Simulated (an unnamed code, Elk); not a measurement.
Volume dependence in BeS by APW+lo

```yaml
crystal:
  lattice:
    - [0.00000, 2.42500, 2.42500]
    - [2.42500, 0.00000, 2.42500]
    - [2.42500, 2.42500, 0.00000]
  atoms:
    - { symbol: Be, position: [0.00000, 0.00000, 0.00000] }
    - { symbol: S, position: [0.75000, 0.75000, 0.75000] }
```

Atom numbers follow the list: Be1, S2.

The cell is COD entry 9008836, as deposited and not checked against the literature; nothing was relaxed. It is an old determination, and later ones may differ.

Method: Elk 11.2.3 with local patches, DFT, PBE, all-electron APW+lo, Dirac cores, scalar-relativistic bands.

Sampling and basis: a Γ-centred 9×9×9 k mesh, Fermi–Dirac smearing of 0.0272 eV, R·Kmax = 8 on the mean sphere radius, lmax = 10, no spin polarisation; Elk's stock basis has no local orbital for empty d or f shells, so empty levels can lie too high; the unnamed code's LAPW agrees with Elk's plain run of this crystal within 0.15 eV in the gap (where the two part, Elk's levels and gaps are left out).

Sphere radii are held at Be 1.63, S 2.00 bohr in all runs.

```tsv
run	gap on the k mesh (eV)	sphere charge Be1 (e)	sphere charge S2 (e)
V/V(cell) = 0.96	3.13	2.630	14.055
V/V(cell) = 0.98	3.18	2.614	14.042
V/V(cell) = 1	3.22	2.599	14.029
V/V(cell) = 1.02	3.26	2.584	14.017
V/V(cell) = 1.04	3.29	2.571	14.005
```

Wall time of the runs with 2 atoms in the input: unnamed code, 6 s on one thread of Intel Xeon 6975P-C (Granite Rapids). Time covers all that its run computed. The unnamed code was a development build.
